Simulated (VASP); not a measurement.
ScF3: relaxation of cell and atoms with HSE06

The system is ScF3.

```
Sc F
1.0
     4.02571    0.00000    0.00000
     0.00000    4.02571    0.00000
     0.00000    0.00000    4.02571
Sc F
1 3
Direct
  0.00000 0.00000 0.00000
  0.50000 0.00000 0.00000
  0.00000 0.50000 0.00000
  0.00000 0.00000 0.50000
```

```json
{
  "Program": "VASP 6.6.1",
  "Task": "relaxation of cell and atoms",
  "Functional": "HSE06",
  "Potentials or basis": "VASP PAW PBE potentials, release 64 (Sc_sv, F)",
  "Cutoff": "520 eV",
  "k mesh": "4 × 4 × 4",
  "Occupations": "gaussian, width 0.03 eV",
  "Spin": "no spin polarisation",
  "Grid for exact exchange (PRECFOCK)": "Fast",
  "Screening parameter": "0.2 1/A",
  "Further INCAR settings": "ALGO = Normal; EDIFF = 1e-06; IBRION = 2; EDIFFG = -0.01; NSW = 25; ISIF = 3"
}
```

- Relaxed volume: 16.54 Å³/atom
- Relaxed cell: a = 4.044 Å, b = 4.044 Å, c = 4.044 Å, α = 90.00°, β = 90.00°, γ = 90.00°
- Space group after relaxing (to 0.05 Å): Pm-3m (No. 221)
- Energy gained by relaxing: 1.0 meV/atom
- Ionic steps: 3
- Pressure after relaxing: 0.0 GPa
- Band gap on the k mesh: 8.75 eV, indirect (least direct gap 9.25 eV)

Step by step:
```csv
step,energy change (eV),largest force (eV/Å),pressure (GPa),volume (Å³)
1,0.0000,0.0000,1.39,65.24
2,-0.0030,0.0000,-0.64,66.59
3,-0.0039,0.0000,-0.01,66.14
```

Final structure:
```yaml
crystal:
  lattice:
    - [4.04420, 0.00000, 0.00000]
    - [0.00000, 4.04420, 0.00000]
    - [0.00000, 0.00000, 4.04420]
  atoms:
    - { symbol: Sc, position: [0.00000, 0.00000, 0.00000] }
    - { symbol: F, position: [0.50000, 0.00000, 0.00000] }
    - { symbol: F, position: [0.00000, 0.50000, 0.00000] }
    - { symbol: F, position: [0.00000, 0.00000, 0.50000] }
```

Levels at points of the mesh, in eV from the valence-band top:
| k point | band 12 | band 13 | band 14 | band 15 | band 16 | band 17 | band 18 | band 19 | band 20 |
| --- | --- | --- | --- | --- | --- | --- | --- | --- | --- |
| (0.00, 0.00, 0.00) | -0.59 | -0.59 | -0.50 | -0.50 | -0.50 | 8.75 | 8.75 | 8.75 | 9.90 |
| (0.50, 0.00, 0.00) | -1.11 | -1.11 | -0.70 | -0.52 | -0.52 | 8.79 | 9.64 | 9.64 | 10.37 |
| (0.50, 0.50, 0.00) | -1.09 | -1.09 | -0.94 | -0.94 | 0.00 | 9.68 | 9.68 | 10.33 | 11.03 |
| (0.50, 0.50, 0.50) | -2.21 | -2.21 | 0.00 | 0.00 | 0.00 | 10.39 | 10.39 | 10.39 | 13.29 |

Wall time 3.6 min on 4 MPI ranks on Intel(R) Xeon(R) 6975P-C (Granite Rapids), on a shared host, peak memory 0.26 GiB a rank.

Caveat: the PAW data sets were made with another functional, which shifts forces and pressure a little. Zero-point motion and thermal expansion aren't in these numbers.
